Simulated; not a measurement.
The system is VO2.

```
V O
1.0
     2.93298    0.00000    0.00000
     1.13605    7.27144    0.00000
     1.28528   -0.00142    7.30289
V O
4 8
Direct
  0.33290 0.81887 0.48142
  0.82639 0.51852 0.81947
  0.17361 0.48148 0.18053
  0.66710 0.18113 0.51858
  0.21481 0.63417 0.94617
  0.82400 0.94611 0.36633
  0.78519 0.36583 0.05383
  0.17600 0.05389 0.63367
  0.13002 0.29622 0.38050
  0.51860 0.62102 0.29371
  0.48140 0.37898 0.70629
  0.86998 0.70378 0.61950
```

The cell comes from a database or a generator and needn't be the stable form of this composition.

```yaml
Program: an electronic-structure code
Task: relaxation of cell and atoms
Functional: PBE
Dispersion: D4
Potentials_or_basis: built-in PAW
Cutoff: "420 eV (not typed: the program's choice for these potentials)"
k_mesh: 9 × 4 × 4
Occupations: fermi-dirac, width 0.05 eV
Spin: collinear spin, ferromagnetic start
Starting_moments: "[2.0, 2.0, 2.0, 2.0, 0.0, 0.0, 0.0, 0.0, 0.0, 0.0, 0.0, 0.0] μB"
```

At the start: volume 12.98 Å³/atom.

Task: Where does the relaxation end?

Result: It ends after 12 steps and the volume is 11.87 Å³/atom (-8.6 %); space group I4/m (No. 87, to 0.05 Å); moment 4.00 μB per cell.

The path:
| step | energy change (eV) | largest force (eV/Å) | volume (Å³) |
| --- | --- | --- | --- |
| 1 | 0.0000 | 0.7166 | 155.75 |
| 2 | -0.3849 | 0.6411 | 149.04 |
| 3 | -0.6349 | 0.5012 | 140.84 |
| 4 | -0.6376 | 1.1475 | 142.82 |
| 5 | -0.6716 | 0.5794 | 142.90 |
| 6 | -0.7758 | 0.1604 | 144.21 |
| 7 | -0.7906 | 0.0355 | 143.25 |
| 8 | -0.7923 | 0.0103 | 142.98 |
| 9 | -0.7924 | 0.0028 | 142.97 |
| 10 | -0.7612 | 0.0026 | 142.97 |
| 11 | -0.7644 | 0.0038 | 142.40 |
| 12 | -0.7619 | 0.0039 | 142.40 |

Final structure:
```cif
data_structure
_symmetry_space_group_name_H-M 'P 1'
_symmetry_Int_Tables_number 1
_cell_length_a 2.8330
_cell_length_b 7.2300
_cell_length_c 7.2297
_cell_angle_alpha 87.813
_cell_angle_beta 78.704
_cell_angle_gamma 78.707
_cell_volume 142.40
loop_
_atom_site_label
_atom_site_type_symbol
_atom_site_fract_x
_atom_site_fract_y
_atom_site_fract_z
_atom_site_occupancy
V1 V 0.36306 0.81570 0.45812 1
V2 V 0.82125 0.54194 0.81572 1
V3 V 0.17875 0.45806 0.18428 1
V4 V 0.63694 0.18430 0.54188 1
O1 O 0.20039 0.64348 0.95582 1
O2 O 0.84387 0.95572 0.35653 1
O3 O 0.79961 0.35652 0.04418 1
O4 O 0.15613 0.04428 0.64347 1
O5 O 0.16146 0.29421 0.38290 1
O6 O 0.54440 0.61700 0.29430 1
O7 O 0.45560 0.38300 0.70570 1
O8 O 0.83854 0.70579 0.61710 1
```

Caveat: the plane-wave basis is chosen anew once the cell has moved, so the energies of steps on either side of that aren't comparable; the pressure holds a Pulay correction of +0.7 GPa for the finite cutoff.

Timing: the PBE+D4 cell relaxation behind this (12 atoms in its input) took 13 min (wall time) on 4 threads of Intel Xeon at 2.5 GHz (Skylake/Cascade Lake), with a peak memory of 1.3 GiB. Launch command: `dft run input.yaml --threads 4 --pin off --max-ram 11264MiB --backend cpu --events-out ev --progress --plain --runs-dir out`. The host was shared, so the time is rough. The program was a development build.
